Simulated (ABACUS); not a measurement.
GdO:

```
CELL_PARAMETERS angstrom
0.00000 2.70000 2.70000
2.70000 0.00000 2.70000
2.70000 2.70000 0.00000
ATOMIC_POSITIONS crystal
Gd 0.00000 0.00000 0.00000
O 0.75000 0.75000 0.75000
```

| Property | Result |
| --- | --- |
| Program | ABACUS 3.10.1 |
| Task | single point |
| Functional | PBE |
| Potentials or basis | PseudoDojo NC SR 0.4.1 PBE standard, lanthanides 3+ (f in core) |
| Cutoff | 1143 eV |
| Density cutoff | 4572 eV |
| Basis | plane waves |
| k mesh | 9 × 9 × 9 |
| Occupations | fermi-dirac, width 0.05 eV |
| Spin | collinear spin, ferromagnetic start |
| Starting moments | [1.0, 1.0] μB |

On this cell: largest force zero by symmetry; net moment 0.93 μB per cell; band gap on the k mesh none (metal or under the smearing width).

The same run follows on a disturbed copy (atoms moved at random, drawn with an rms of 0.05 Å):

```
CELL_PARAMETERS angstrom
0.00000 2.70000 2.70000
2.70000 0.00000 2.70000
2.70000 2.70000 0.00000
ATOMIC_POSITIONS crystal
Gd 0.97275 0.01466 0.01049
O 0.75159 0.74571 0.76741
```

**Question.** What does the disturbed cell give?

**Answer.** The energy (extrapolated to zero smearing) moves by +4.8 meV/atom; largest force 0.229 eV/Å; net moment 0.91 μB per cell; band gap on the k mesh none (metal or under the smearing width).

Forces on the atoms (eV/Å):
```
Gd  -0.039  0.226  0.014
O    0.039 -0.226 -0.014
```

Caveats: all typed moments are zero, and the program then starts from 1 μB on every atom; spin-orbit coupling is left out, which moves the levels of the heavy elements; the 4f electrons are frozen in the core as for a trivalent ion, so they carry no moment and show no levels; a cell with one magnetic atom can't hold antiferromagnetic order, which such compounds often take.

Cost: of two timed runs behind this (PBE single point; inputs of 2 atoms), the shorter needed 20 s of wall time and the longer 3.1 min, on 4 MPI ranks of Intel Xeon Platinum 8488C (Sapphire Rapids). Launch command: `OMP_NUM_THREADS=1 mpirun -np 4 abacus > log`. The hosts were shared, so the times are rough.
